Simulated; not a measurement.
A plane-wave DFT run (scalar-relativistic PAW potentials unless the input names others): input and command.

```yaml
crystal:
  lattice:
    - [4.640382412, 0.0, 0.0]
    - [0.0, 4.640382412, 0.0]
    - [0.0, 0.0, 3.0063836717]
  atoms:
    - { symbol: Ti, position: [0.0, 0.0, -0.034925682] }
    - { symbol: Ti, position: [0.5, 0.5, 0.534925682] }
    - { symbol: O, position: [0.3056475955, 0.3056475955, 0.0041071685] }
    - { symbol: O, position: [0.1943524045, 0.8056475955, 0.4958928315] }
    - { symbol: O, position: [0.6943524045, 0.6943524045, 0.0041071685] }
    - { symbol: O, position: [0.8056475955, 0.1943524045, 0.4958928315] }
basis:
  ecutwfc: 420
kpoints:
  mp_grid: { grid: [6, 6, 10] }
hamiltonian:
  xc: pbe
  hubbard: { sites: [{ species: Ti, l: d, u_eff: -5.0 }] }
scf:
  occupations: { method: gaussian, width: 0.05 }
  max_iter: 75
output:
  forces: true
  eigenvalues: true
  stress: true
```

```bash
dft run input.yaml --threads 2 --pin off --max-ram 5120MiB --backend cpu --events-out ev --progress --plain --runs-dir out
```

Abridged log:
```
Basis set: ecut = 420 eV, 1243 PW (Γ), exchange–correlation on 64×64×48 points (8 copies of the dense FFT grid, shifted against one another)
Bands: 30, of which v1, the nominal top of the filled ones, is band 24 counted from 1 (23 counted from 0)
Symmetry: 8 space group operations
k-points: 60 of 360 (time reversal used)
SCF iter   1: F=—  HF=-7286.846282 eV  |F-HF|=—  |Δ(HF+E_count)|=         —  Δρ=7.23e-2  dr2=3.81e0  ethr=3.10e-3  ⟨swp⟩=4.7  Hψ=6986  notcnv=0
SCF iter   2: F=—  HF=-7286.434907 eV  |F-HF|=—  |Δ(HF+E_count)|=   4.11e-1  Δρ=6.03e-2  dr2=2.40e0  ethr=3.10e-3  ⟨swp⟩=3.2  Hψ=4010  notcnv=0  defer=95
SCF iter   3: F=—  HF=-7286.117391 eV  |F-HF|=—  |Δ(HF+E_count)|=   3.18e-1  Δρ=2.49e-2  dr2=4.22e-1  ethr=3.10e-3  ⟨swp⟩=2.0  Hψ=2690  notcnv=0  defer=95
SCF iter   4: F=—  HF=-7286.078386 eV  |F-HF|=—  |Δ(HF+E_count)|=   3.90e-2  Δρ=9.34e-3  dr2=7.30e-2  ethr=8.78e-4  ⟨swp⟩=2.4  Hψ=2678  notcnv=0  defer=95
SCF iter   5: F=—  HF=-7286.080658 eV  |F-HF|=—  |Δ(HF+E_count)|=   2.27e-3  Δρ=2.29e-3  dr2=4.88e-3  ethr=1.52e-4  ⟨swp⟩=2.5  Hψ=3054  notcnv=0  defer=96
SCF iter   6: F=—  HF=-7286.083304 eV  |F-HF|=—  |Δ(HF+E_count)|=   2.65e-3  Δρ=6.37e-4  dr2=3.45e-4  ethr=1.02e-5  ⟨swp⟩=2.0  Hψ=2442  notcnv=0  defer=95
SCF iter   7: F=—  HF=-7286.083567 eV  |F-HF|=—  |Δ(HF+E_count)|=   2.63e-4  Δρ=1.21e-4  dr2=9.44e-6  ethr=7.20e-7  ⟨swp⟩=2.0  Hψ=2422  notcnv=0  defer=95
SCF iter   8: F=—  HF=-7286.083568 eV  |F-HF|=—  |Δ(HF+E_count)|=   4.37e-7  Δρ=3.39e-5  dr2=7.21e-7  ethr=1.97e-8  ⟨swp⟩=2.0  Hψ=2631  notcnv=0  defer=95
SCF iter   9: F=-7286.083569 eV  HF=-7286.083569 eV  |F-HF|=2.42e-8  |Δ(HF+E_count)|=   6.72e-7  Δρ=8.66e-6  dr2=2.95e-8  ethr=2.08e-10  ⟨swp⟩=9.5  Hψ=7575  notcnv=0
SCF 1 converged in 9 iterations: F = -7286.083569 eV  dr2 = 2.95e-8
SCF converged after 9 iterations
Free energy (F): -7286.083569 eV
Harris-Foulkes:  -7286.083569 eV  (|F-HF|=2.42e-8)
Internal energy: -7286.083569 eV  (E = F + TS)
E sigma→0 (E₀):  -7286.083569 eV
Fermi energy:    8.954946 eV
--- Forces (eV/Å), atoms counted from 1 ---
  atom   1  Ti     0.00000000     0.00000000    -0.37476089
  atom   2  Ti     0.00000000     0.00000000     0.37476089
  atom   3  O     -0.06547871    -0.06547871    -0.29084897
  atom   4  O      0.06547871    -0.06547871     0.29084897
  atom   5  O      0.06547871     0.06547871    -0.29084897
  atom   6  O     -0.06547871     0.06547871     0.29084897
--- Stress (GPa, compression-positive) ---
       -2.824177       0.000000       0.000000
        0.000000      -2.824177       0.000000
        0.000000       0.000000     -10.773680
  P = ⅓ Tr σ = -5.4740 GPa (-54.740 kbar)
Occupation matrices written to <dir>
```

Q: What should be changed?

A: The fault is an enormous or negative U (hamiltonian.hubbard: {"sites": [{"species": "Ti", "l": "d", "u_eff": 4.0}]} → {"sites": [{"species": "Ti", "l": "d", "u_eff": -5.0}]}, the first being the value of the sound run). Setting it back cures it. The run converged all the same, with an energy at zero smearing 2.6 eV/atom below the reference's (the Hamiltonian itself differs), pressure -5.47 GPa, largest force 0.375 eV/Å, gap on the mesh 1.60 eV, so convergence alone doesn't show that an input is right. A reference run from the same start on usual settings converged with pressure 1.07 GPa, largest force 0.374 eV/Å, gap on the mesh 2.38 eV.

It took 17 s on 2 threads of Intel(R) Xeon(R) Processor @ 2.50GHz (Skylake/Cascade Lake), on a shared host, peak memory 0.45 GiB.